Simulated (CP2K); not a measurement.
Runs of CP2K 2026.2 on FePt (Tetraferroplatinum). It takes space group P4/mmm (No. 123, tetragonal). The conventional cell has a = 2.724 Å, b = 2.724 Å, c = 3.720 Å, α = 90.00°, β = 90.00°, γ = 90.00°. Pt (site symmetry 4/mmm) is surrounded by 8 Fe at 2.68 Å and 4 Pt at 2.72 Å. Around Fe (site symmetry 4/mmm) lie 8 Pt at 2.68 Å and 4 Fe at 2.72 Å. 

| level | potentials or basis | smearing | EPS_DEFAULT | NGRIDS | points a segment of the path (NPOINTS) | bands added on the path | CUTOFF of the grids | pressure (GPa) | moment (μB) |
| --- | --- | --- | --- | --- | --- | --- | --- | --- | --- |
| PBE | POTENTIAL_UZH Pt GTH-PBE-q18, Fe GTH-PBE-q16; TZVP-MOLOPT-PBE-GTH basis | fermi-dirac 0.05 eV | 1.0E-10 | 4 | 8 | 2 | 500 Ry | 4.8 | 3.38 |
| PBEsol | POTENTIAL_UZH Pt GTH-PBE-q18, Fe GTH-PBE-q16; TZVP-MOLOPT-PBE-GTH basis | fermi-dirac 0.0259 eV | 1.0E-9 | 4 | 10 | 6 | 500 Ry | -4.4 | 3.38 |
| r2SCAN | POTENTIAL_UZH Pt GTH-SCAN-q18, Fe GTH-SCAN-q16; TZVP-MOLOPT-SCAN-GTH basis | fermi-dirac 0.05 eV | 1.0E-10 | 5 | 6 | 6 | 700 Ry | (a) | 3.64 |
| LDA | GTH_POTENTIALS Pt GTH-PADE-q18, Fe GTH-PADE-q16; TZVP-MOLOPT-PBE-GTH basis | fermi-dirac 0.05 eV | 1.0E-9 | 5 | 10 | 4 | 500 Ry | -16.7 | 3.35 |

Alike in all rows: task band structure; spin collinear, ferromagnetic start; cell as given; k mesh 10 × 10 × 7.

Task: Fill in the values left out.

Result: (a) 5.2.

Caveats: the basis of atomic orbitals isn't converged, which shifts pressures, moduli and gaps; the potentials were made for another functional, which shifts forces and pressure (some runs).

Wall-clock times with 2 atoms in the input: PBEsol band structure, 2.1 min; PBE band structure, 3.3 min; LDA band structure, 6.6 min; r2SCAN band structure, 14 min. They ran on 2 threads of Intel Xeon 6975P-C (Granite Rapids). Launch command: `OMP_NUM_THREADS=2 cp2k.psmp -i fept_bands.inp -o fept_bands.out`. This isn't a like-for-like benchmark. The hosts were shared, so the times are rough.
